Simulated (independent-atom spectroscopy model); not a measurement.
Calculated thin-foil intensities (RBEB ionisation, xraylib yields and rates) for an ideal detector. Only a fixed set of main lines is modelled (Kα, Kβ; from Sc Lℓ, Lη, Lα, Lβ1-4,6,15, Lγ1-3; from Gd Mα and Mβ, which are rough), and Siegbahn partners within 80 eV are merged at their weighted mean. Lines under 0.5 % are left out. Conditions: 60 keV beam, spectrum up to 20 keV.

Task: Every element of the compound shows at least one peak. Which elements are present, and in what ratio?

| energy (keV) | relative intensity |
| --- | --- |
| 0.392 | 18.8 |
| 0.556 | 10.7 |
| 0.568 | 3.1 |
| 0.637 | 80.4 |
| 0.648 | 24.9 |
| 0.720 | 4.9 |
| 2.634 | 1.4 |
| 2.984 | 36.9 |
| 3.151 | 14.0 |
| 3.223 | 3.4 |
| 3.348 | 3.4 |
| 3.520 | 1.3 |
| 3.747 | 0.61 |
| 5.895 | 100.0 |
| 6.490 | 13.4 |

In this model the signal per atom, relative to the largest, is 0.509 for the peak at 0.392, 0.903 for the peak at 5.895, 1.00 for the peak at 2.984.

Result: Mn₃AgN. Assignments: 0.392 N Kα1,2, 0.556 Mn Lℓ, 0.568 Mn Lη, 0.637 Mn Lα1,2, 0.648 Mn Lβ1, 0.720 Mn Lβ3,4, 2.634 Ag Lℓ, 2.984 Ag Lα1,2, 3.151 Ag Lβ1, 3.223 Ag Lβ3,4, 3.348 Ag Lβ2,15, 3.520 Ag Lγ1, 3.747 Ag Lγ2,3, 5.895 Mn Kα1,2, 6.490 Mn Kβ1,3. Intensity over signal per atom gives N 18.8/0.509 ≈ 37, Mn 100.0/0.903 ≈ 110, Ag 36.9/1.00 ≈ 37, in the ratio 1 : 3 : 1.
